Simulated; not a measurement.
Sn:

```xyz
1
Lattice="-1.8947 1.8947 1.8947 1.8947 -1.8947 1.8947 1.8947 1.8947 -1.8947" Properties=species:S:1:pos:R:3 pbc="T T T"
Sn    0.0000    0.0000    0.0000
```

This isn't the form of Sn at room conditions, which is tetragonal (white tin).

```yaml
Program: an electronic-structure code
Task: relaxation of cell and atoms
Functional: B3LYP
Potentials_or_basis: built-in PAW
Cutoff: "420 eV (not typed: the program's choice for these potentials)"
k_mesh: 5 × 5 × 5
Occupations: fermi-dirac, width 0.05 eV
Spin: no spin polarisation
```

At the start: volume 27.20 Å³/atom.

Question: Where does the relaxation end?

Answer: It ends after 5 steps and the volume is 31.86 Å³/atom (+17.1 %); space group Im-3m (No. 229, to 0.05 Å).

Step by step:
```tsv
step	energy change (eV)	largest force (eV/Å)	volume (Å³)
1	0.0000	0.0000	27.20
2	-0.1052	0.0000	31.38
3	-0.1060	0.0000	31.76
4	-0.1060	0.0000	31.86
5	-0.1067	0.0000	31.86
```

Final structure:
```cif
data_structure
_symmetry_space_group_name_H-M 'P 1'
_symmetry_Int_Tables_number 1
_cell_length_a 3.4591
_cell_length_b 3.4591
_cell_length_c 3.4591
_cell_angle_alpha 109.471
_cell_angle_beta 109.471
_cell_angle_gamma 109.471
_cell_volume 31.86
loop_
_atom_site_label
_atom_site_type_symbol
_atom_site_fract_x
_atom_site_fract_y
_atom_site_fract_z
_atom_site_occupancy
Sn1 Sn 0.00000 0.00000 0.00000 1
```

Caveat: the k mesh is coarse (spacing up to 0.47 Å⁻¹), so the values aren't converged, least of all with exact exchange; the volume moved by over 15 %; the plane-wave basis is chosen anew once the cell has moved, so the energies of steps on either side of that aren't comparable; the PAW data sets come from PBE, with cores solved anew for the run's functional, which leaves a small shift of forces and pressure.

Timing: the B3LYP cell relaxation behind this needed 23 s (wall time) on one NVIDIA H100 GPU, with 2 threads of AMD EPYC 7R13 (Zen 3). The host was shared, so the time is rough. The program was a development build.
